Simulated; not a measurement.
KMgF3 polymorphs, one row open

Theory: DFT PBE, scalar-relativistic, plane waves, PAW. All cells share a 420 eV cutoff and Γ-centred k meshes spaced at most about 0.3 Å⁻¹ (2π included). No spin polarisation.

Temperature and zero-point effects are left out. Rows are sorted by volume; energies count from the lowest form computed. Coordination counts F atoms around K and Mg (those within 1.25 times the shortest such distance or 1.15 times the sum of covalent radii, 1.27 where that leaves under three; a plus sign parts nearer from farther groups). The table shows 5 of 10 forms computed.

```
row                                      form    source  atoms  coordination  V (Å³/atom)  gap on mesh (eV)  ΔE (meV/atom)
  1              cubic perovskite type, Pm-3m       COD      5    K 12, Mg 6         13.3              6.96              0
  2                                      R-3m  invented     15    K 12, Mg 6         14.7              6.47             52
  3  hexagonal perovskite (2H) type, P6_3/mmc  invented     10   K 6+6, Mg 6         15.8              6.33            105
  4                                        Cm  invented      5     K 7, Mg 5         16.9              5.47              ?
  5                                      I4mm  invented      5     K 8, Mg 5         20.5              5.10            157
```

The cell of row 4:

```
K Mg F
1.0
     4.82003   -1.52945    0.00000
     4.82003    1.52945    0.00000
    -3.47441    0.00000    5.74005
K Mg F
1 1 3
Direct
  0.21652 0.21652 0.00616
  0.14515 0.14515 0.43230
  0.96331 0.96331 0.12512
  0.75638 0.75638 0.37353
  0.62580 0.62580 0.61496
```

**Question.** How far above the lowest form does the open row lie?

**Answer.** 196 meV/atom, which puts it above row 5, the highest in the table. Counting F atoms around K and Mg, row 4 has K 7, Mg 5 and the lowest form (row 1) has K 12, Mg 6.

The lowest form is a structure that the Crystallography Open Database (COD) lists.

No dispersion correction is applied, so the spacing and binding between layers, chains or molecules are poorly described (I4mm), and this can change margins and order among such cells. Kohn–Sham gaps at this level usually fall short of measured ones. Cells relaxed within their symmetry can be saddle points. Some structure types and database cells were kept out of the candidates from the start, so a known form may be missing.
